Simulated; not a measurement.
# YbSb (Fm-3m): test of the smearing width

How much does the smearing width move the energy of YbSb (Fm-3m)? Aim: a test of the smearing width, for YbSb (Fm-3m), run from a script.

Computed with an electronic-structure code through its Python package. Level of theory: DFT LDA, plane waves, PAW.

## 1. The structure

The structure is cubic, space group Fm-3m (No. 225). The conventional cell has a = 5.922 Å, b = 5.922 Å, c = 5.922 Å, α = 90.00°, β = 90.00°, γ = 90.00°. Yb (site symmetry m-3m) has 6 Sb at 2.96 Å as nearest neighbours. Around Sb (site symmetry m-3m) lie 6 Yb at 2.96 Å.

No structure file is read: the coordinates are typed or built in the script.

## 2. The script

The input, run_smear.py:

```python
"""Smearing width test for YbSb."""

import dft as az
import matplotlib.pyplot as plt

system = (
    az.Lattice.of((0.0, 2.961, 2.961), (2.961, 0.0, 2.961), (2.961, 2.961, 0.0))
    .atom("Yb", (0.0, 0.0, 0.0))
    .atom("Sb", (0.5, 0.5, 0.5))
)

model = system.calculation()
model = model.kpoints(spacing=0.52)
model = model.basis(28 * az.Ry)
model = model.functional(az.Functional.LDA)
model = model.scf(max_iterations=80)
model = model.mixing("msr1").forces()
model = model.stress()

rows = []
for value in [0.25, 0.15, 0.1, 0.05, 0.025]:
    rep = model.occupations("fermi_dirac", width=value).run().report
    rows.append((value, rep["free_energy_ev"] / len(rep["lattice"]["sites"]), rep["n_iterations"], sum(rep["stress_gpa"][i][i] for i in range(3)) / 3, max(abs(f) for row in rep["forces_ev_ang"] for f in row), rep["n_kpoints"]))

print("  width (eV)   F/atom (eV)    iterations       P (GPa)  max force (eV/A)      k-points")
for row in rows:
    print(f"{str(row[0]):>12s}  {row[1]:12.5f}  {row[2]:12d}  {row[3]:12.3f}  {row[4]:16.4f}  {row[5]:12d}")

# the last row is the reference
for row in rows[:-1]:
    shift = 1000 * (row[1] - rows[-1][1])
    print(f"{row[0]}: {shift:+.2f} meV/atom" + ("  (within 5 meV)" if abs(shift) < 5 else ""))
plt.figure(figsize=(4.5, 3))
plt.plot([str(row[0]) for row in rows], [1000 * (row[1] - rows[-1][1]) for row in rows], "o-")
plt.xlabel("width (eV)")
plt.ylabel("F - F(last) (meV/atom)")
plt.tight_layout()
plt.savefig("smear.png", dpi=100)
```

## 3. Running it

On the command line:

```
python run_smear.py
```

Log:

```text
DeckWarning: basis.ecutwfc = 380.959407443832 eV is below the records' recommended 420 eV, and the density's cutoff is lower with it unless basis.ecutrho_ratio is high enough to keep the records' density cutoff: compare with a run at a higher cutoff
  width (eV)   F/atom (eV)    iterations       P (GPa)  max force (eV/A)      k-points
        0.25   -9949.30641            10         4.121            0.0000             8
        0.15   -9949.19903             9         3.871            0.0000             8
         0.1   -9949.16280             8         3.768            0.0000             8
        0.05   -9949.14202             9         3.770            0.0000             8
       0.025   -9949.13698             8         3.795            0.0000             8
0.25: -169.42 meV/atom
0.15: -62.04 meV/atom
0.1: -25.82 meV/atom
0.05: -5.04 meV/atom
```

(Warnings from the package without file and line.)

It took 4.9 s on 1 thread, shared host.

Lines on the test bed's own set-up are left out of the output.

## 4. Run by run

From the records of these 5 runs:

```csv
run,width (eV),energy from run 5 (meV/atom),the same at zero width (meV/atom),pressure (GPa),SCF cycles,CPU time (s)
1,0.25,-169.42,-14.79,4.12,10,0.61
2,0.15,-62.04,0.55,3.87,9,0.45
3,0.1,-25.82,1.00,3.77,8,0.48
4,0.05,-5.04,-0.59,3.77,9,0.54
5,0.025,0.00,0.00,3.80,8,0.45
```

Energies are free energies F = E - TS of the smeared occupations. 

## 5. What came out

| quantity | value |
| --- | --- |
| runs compared | 5 |
| last run but one, from the last | -5.04 meV/atom |
| within 5 meV/atom of the last run from | no earlier run |

Going from 0.025 to 0.25 eV changes F by -169.4 meV an atom. With this scheme F falls roughly as the square of the width; the report's estimate for zero width (energy_sigma0_ev) moves by only -14.8 meV. The pressure moves from 3.80 to 4.12 GPa. Caveats:
- The cutoff lies under the one recommended for these potentials.
- Semilocal functionals put the nearly full 4f shell of Yb too close to the Fermi level.
- Under the recommended cutoff a pressure can be off by several GPa, even in sign.
- For a metal this mesh is coarse.
- A Fermi-Dirac width this large means warm electrons, whose thermal share enters the free energy.
- Forces vanish by symmetry here and test nothing.
- The narrowest width needs the finest mesh, so the last row is no converged reference.
- Pressure is positive in compression.
